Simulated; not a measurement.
SCF questions for MgO

The cell (2 atoms) is MgO as a measured crystal structure (space group Fm-3m). The computed pressure is over 10 GPa in size, so the cell is far from the computed equilibrium volume. Source: COD entry 9006473; the sample's temperature and pressure aren't taken into account, and it need not be the stable phase.

```xyz
2
Lattice="0.0000 2.1777 2.1777 2.1777 0.0000 2.1777 2.1777 2.1777 0.0000" Properties=species:S:1:pos:R:3 pbc="T T T"
Mg    0.0000    0.0000    0.0000
O     2.1777    2.1777    2.1777
```

Site labels below count the atoms in this order, from 1.

Method: DFT, PBEsol, PAW, plane waves, scalar-relativistic (development build ahead of 0.2.0).

| Setting | Value |
| --- | --- |
| Plane-wave cutoff | 420 eV |
| k-point mesh | 9×9×9 (Γ-centred) |
| Occupations | Fermi–Dirac smearing, 0.1 eV |
| Spin | off |

The starting density is a sum of atomic densities corrected by a trained network, so it is already close to self-consistency.

Gaps of semilocal functionals run low against measured ones.

Default run: converged in 6 iterations, with a gap of 3.73 eV on the k-mesh. The search for lower states is off, and runs that name a mixer don't switch to direct minimisation.

What happens with linear mixing, β 0.3, no preconditioner (limit 70 iterations)?

Converged in 12 iterations: the same free energy.

Change to Methfessel–Paxton smearing, width 0.05 eV (limit 70 iterations). Does it converge, and to what?

Converged in 5 iterations: free energy unchanged, zero-width estimate unchanged.

Change to Broyden, β 0.7, preconditioner Kerker scaled by the density of states (limit 70 iterations). Does it converge, and to what?

Converged in 5 iterations: the same free energy.

Outcome with cutoff 600 eV?

Converged in 6 iterations: free energy shifted by -3.4 meV/atom.

What happens with 0 bands beyond the filled ones (limit 70 iterations)?

Input refused. inconsistent input (scf.n_extra_bands, scf.occupations.method): n_bands = 8 leaves no empty band above the 8 bands per channel that the deck's 16 electrons occupy, and the occupations search for the Fermi level (a smearing at a finite width, or tetrahedra): [...]

Rank these settings by the iterations they needed, fewest first.
A. Broyden, β 0.7, preconditioner Kerker scaled by the density of states
B. linear mixing, β 0.2, Kerker
C. linear mixing, β 0.3, no preconditioner
D. default SCF settings

A (5), D (6), C (12), B (34).

Cost: 6 of the runs behind this (inputs of 2 atoms) took 0.29 to 0.5 s of wall time each (median 0.33 s), on 2 threads of Intel Xeon 6975P-C (Granite Rapids). Launch command: `dft run input.yaml --threads 2 --pin off --max-ram 5120MiB --backend cpu --events-out ev --progress --plain --runs-dir out`. The hosts were shared with other jobs.
